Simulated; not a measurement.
The system is YbAs.

```
CELL_PARAMETERS angstrom
0.00000 2.84900 2.84900
2.84900 0.00000 2.84900
2.84900 2.84900 0.00000
ATOMIC_POSITIONS crystal
Yb 0.00000 0.00000 0.00000
As 0.50000 0.50000 0.50000
```

* Program: an electronic-structure code
* Task: relaxation of cell and atoms
* Functional: PBE
* Potentials or basis: built-in PAW
* Cutoff: 420 eV (not typed: the program's choice for these potentials)
* k mesh: 8 × 8 × 8
* Occupations: fermi-dirac, width 0.05 eV
* Spin: collinear spin, ferromagnetic start
* Starting moments: [1.0, 0.0] μB

At the start: volume 23.12 Å³/atom.

Question: How do energy, volume and symmetry change on relaxing?

Answer: It ends after 5 steps and the volume is 24.45 Å³/atom (+5.7 %); space group Fm-3m (No. 225, to 0.05 Å); moment 0.00 μB per cell.

Step by step:
| step | energy change (eV) | largest force (eV/Å) | volume (Å³) |
| --- | --- | --- | --- |
| 1 | 0.0000 | 0.0000 | 46.25 |
| 2 | -0.0156 | 0.0000 | 50.85 |
| 3 | -0.0285 | 0.0000 | 49.08 |
| 4 | -0.0287 | 0.0000 | 48.91 |
| 5 | -0.0290 | 0.0000 | 48.91 |

Final structure:
```
Yb As
1.0
     0.00000    2.90256    2.90256
     2.90256    0.00000    2.90256
     2.90256    2.90256    0.00000
Yb As
1 1
Direct
  0.00000 0.00000 0.00000
  0.50000 0.50000 0.50000
```

Caveat: the plane-wave basis is chosen anew once the cell has moved, so the energies of steps on either side of that aren't comparable; without U or exact exchange the f levels are misplaced, which can close gaps and shift moments and volumes; the starting moments weren't kept.

Run time: the PBE cell relaxation behind this (2 atoms in its input) took 5.4 s on 2 threads of AMD EPYC 9B45 (Zen 5), with a peak memory of 0.45 GiB. Command: `dft run input.yaml --threads 2 --pin off --max-ram 5120MiB --backend cpu --events-out ev --progress --plain --runs-dir out`. The host was shared, so the time is rough. The program was a development build.
